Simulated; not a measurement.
Sn2Pt:

```
Pt Sn
1.0
     0.00000    3.21250    3.21250
     3.21250    0.00000    3.21250
     3.21250    3.21250    0.00000
Pt Sn
1 2
Direct
  0.00000 0.00000 0.00000
  0.75000 0.75000 0.75000
  0.25000 0.25000 0.25000
```

Below is the output of the program for this cell. Logs are shortened: lines on timing, memory, paths and dates and some standing lists are left out, and cuts for length are marked.

```text
Warning: RAYON_NUM_THREADS=2 ignored (pool sized by the plan → 2); use --threads N
Engine: dft, aarch64-unknown-linux-gnu
Pseudopotentials: kind: paw
Pseudopotential: Pt, paw, valence charge 18, recommended cutoff 500 eV (meta_gga), Pt.paw
Pseudopotential: Sn, paw, valence charge 14, recommended cutoff 500 eV (meta_gga), Sn.paw
Functional definition: r2SCAN
  parameter k0 = 0.174
  parameter k1 = 0.065
  parameter a1 = 4.9479
  exchange = r2scan_x(k0 = k0, k1 = k1, a1 = a1)
  correlation = r2scan_c
Crystal: 3 atoms, lattice volume = 66.307 Å³
Basis set: ecut = 500 eV, 1687 PW (Γ), exchange–correlation on 144×144×144 points (64 copies of the dense FFT grid, shifted against one another)
Bands: 28, of which v1, the nominal top of the filled ones, is band 23 counted from 1 (22 counted from 0)
Symmetry: 48 space group operations
Space group: Fm-3m (ITA 225), of the structure as read, at distance tolerance 4.0e-5 Å
k-points: 20 of 343
Non-local potential: Pt, projectors of the file, l = 0: 3, l = 1: 2, l = 2: 2, l = 3: 1
Non-local potential: Sn, projectors of the file, l = 0: 2, l = 1: 2, l = 2: 2, l = 3: 2
PAW form: soft (Blöchl's): semilocal exchange-correlation on the pseudo side does not see the compensation charge
PAW frozen core: Pt, regenerated for the run's functional (the file was generated under x = pbe(κ = 0.804, μ = 0.2195149727645171), c = pbe(β = 0.06672455060314922))
PAW frozen core: Sn, regenerated for the run's functional (the file was generated under x = pbe(κ = 0.804, μ = 0.2195149727645171), c = pbe(β = 0.06672455060314922))
PAW one-centre angular grid: Pt, 590 points (default); XC on 160 Gauss nodes
PAW one-centre angular grid: Sn, 590 points (default); XC on 249 of its mesh's 2787 points in the sphere
Initial density: superposition of atomic densities (neutral atoms: chi_scale 0, normalization atom), corrected by the library's trained network
Initial wavefunctions: pseudopotential atomic-orbital guess
[... 75 lines left out ...]
Entropy (-TS):   -0.015105 eV (-5.035 meV/atom)
Fermi energy:    17.024950 eV
--- Per-component energies (eV) ---
  E_band       = -315.934040
  E_kinetic    = 1023.339868
  E_local      = -3515.615143  (includes V_loc(G=0)·N_el)
  E_nonlocal   = 136.444322
  E_hartree    = 1796.982629
  E_xc         = -1003.762582
  E_vxc        = -553.757504  (∫ρ·V_xc dr)
  E_paw        = -17804.950745  (= ΣΔE_a)
  E_vpaw       = -1035.776225  (= ΣTr[D̂ρ^β])
  E_aug_tail   = 0.000165  (compensation charges beyond the density's cutoff)
  E_vtau       = 35.465184  (kinetic-family band-sum trace: ∫τ·v_τ [+ j·A + Jᵃ·Aᵃ] dr)
  E_ewald      = -5248.558231
  E_core_change = 1.239145  (= ΣΔE_core)
  E_smearing   = -0.015105  (= −TS)
  E_closure    = 0.000000  (closes the sum)
  Σ components = -24614.895676   (vs F -24614.895676, Δ=0.00e0)
--- Forces (eV/Å), atoms counted from 1 ---
  atom   1  Pt    -0.00000000    -0.00000000     0.00000000
  atom   2  Sn    -0.00000000     0.00000000    -0.00000000
  atom   3  Sn    -0.00000000    -0.00000000     0.00000000
  max |Σ_I F_I| component: 5.55e-17 eV/Å
--- Stress (GPa, compression-positive) ---
       19.991174       0.000000      -0.000000
        0.000000      19.991174       0.000000
       -0.000000       0.000000      19.991174
  P = ⅓ Tr σ = 19.9912 GPa (199.912 kbar)
--- Band table (eV; the first three rows and the last of 20) ---
  k-point 0: bands = ["-84.7993", "-38.4587", "-38.4587", "-38.4587", "-6.2170", "-6.2170", "-6.0652", "-6.0652", "-6.0652", "-5.8508", "-5.8508", "-5.8508", "-5.6761", "-5.6761", "3.3853", "10.3751", "10.3751", "10.3751", "12.3234", "12.3234", "14.6236", "19.6235", "19.6235", "19.6235", "19.7962", "19.7962", "19.7962", "21.0290"]
  k-point 1: bands = ["-84.7993", "-38.4590", "-38.4588", "-38.4588", "-6.1907", "-6.1907", "-6.0629", "-6.0543", "-6.0543", "-5.8607", "-5.8607", "-5.8568", "-5.7041", "-5.7041", "3.6667", "9.8320", "10.5008", "10.5008", "12.2591", "12.2591", "15.0528", "16.9530", "18.3245", "18.3245", "20.1697", "20.3330", "20.3330", "21.2714"]
  k-point 2: bands = ["-84.7993", "-38.4596", "-38.4588", "-38.4588", "-6.1173", "-6.1173", "-6.0457", "-6.0238", "-6.0238", "-5.8890", "-5.8890", "-5.8828", "-5.7814", "-5.7814", "4.4762", "8.7634", "10.7691", "10.7691", "12.2054", "12.2054", "13.6083", "16.9647", "16.9647", "16.9723", "19.3214", "20.1623", "20.1623", "22.3393"]
  k-point 19: bands = ["-84.7992", "-38.4598", "-38.4596", "-38.4590", "-6.0944", "-6.0815", "-6.0520", "-6.0069", "-5.9544", "-5.9460", "-5.9153", "-5.8804", "-5.8304", "-5.8006", "7.4821", "7.6713", "9.6122", "10.4965", "11.8922", "12.0834", "12.5016", "12.8121", "14.1648", "18.5926", "20.3630", "21.5684", "22.8412", "23.7045"]
--- Relaxed structure (5 steps of the walk, 5 accepted, 1 SCFs on fresh bases) ---
  F+E_penalty+E_count = -24614.89567640 eV   max|allowed force component| = 5.705e-17 eV/Å   (the final SCF, on the basis selected at the relaxed cell)
  cell:  # Å, volume = 59.5261 Å³
    - [-3.805605986277925e-34, 3.0990294100774025, 3.0990294100774025]
    - [3.0990294100774025, 2.9378004369253976e-34, 3.0990294100774025]
    - [3.0990294100774025, 3.0990294100774025, -3.1766460017583446e-34]
  atoms:
    - { symbol: Pt, position: [-1.1435989658427774e-34, 1.6014288589941691e-34, 1.0672289325151654e-34] }
    - { symbol: Sn, position: [0.7499999999999999, 0.7499999999999999, 0.7499999999999999] }
    - { symbol: Sn, position: [0.25, 0.25, 0.25] }
```

Question: What input gives this log?

Answer: Relaxation of cell and atoms with r2SCAN, no spin polarisation. The files as run (others can give the same):

input.yaml
```yaml
crystal:
  lattice:
    - [0.0, 3.2125, 3.2125]
    - [3.2125, 0.0, 3.2125]
    - [3.2125, 3.2125, 0.0]
  atoms:
    - { symbol: Pt, position: [0.0, 0.0, 0.0] }
    - { symbol: Sn, position: [0.75, 0.75, 0.75] }
    - { symbol: Sn, position: [0.25, 0.25, 0.25] }
hamiltonian:
  xc: r2scan
  pseudopotentials: { kind: paw }
kpoints:
  mp_grid: { grid: [7, 7, 7] }
scf:
  occupations: { method: fermi_dirac, width: 0.05 }
output:
  forces: true
  stress: true
  eigenvalues: true
  write_density: true
  write_potential: true
  elf: true
  volumetric_format: npy
relax:
  f_tol: 0.01
  max_steps: 40
  cell: { stress_tol: 0.05, p_target: 20.0 }
```

Potentials or basis: built-in PAW.
Launch:
```console
$ dft run input.yaml --threads 2 --pin off --max-ram 5632MiB --backend cpu --events-out ev --progress --plain --runs-dir out
```

Caveat: the plane-wave basis is chosen anew once the cell has moved, so the energies of steps on either side of that aren't comparable; the PAW data sets come from PBE, with cores solved anew for the run's functional, which leaves a small shift of forces and pressure.

The r2SCAN cell relaxation behind this (3 atoms in its input) took 21 s on 2 threads of Arm Neoverse V2, with a peak memory of 0.58 GiB. The host was shared, so the time is rough. The program was a development build.
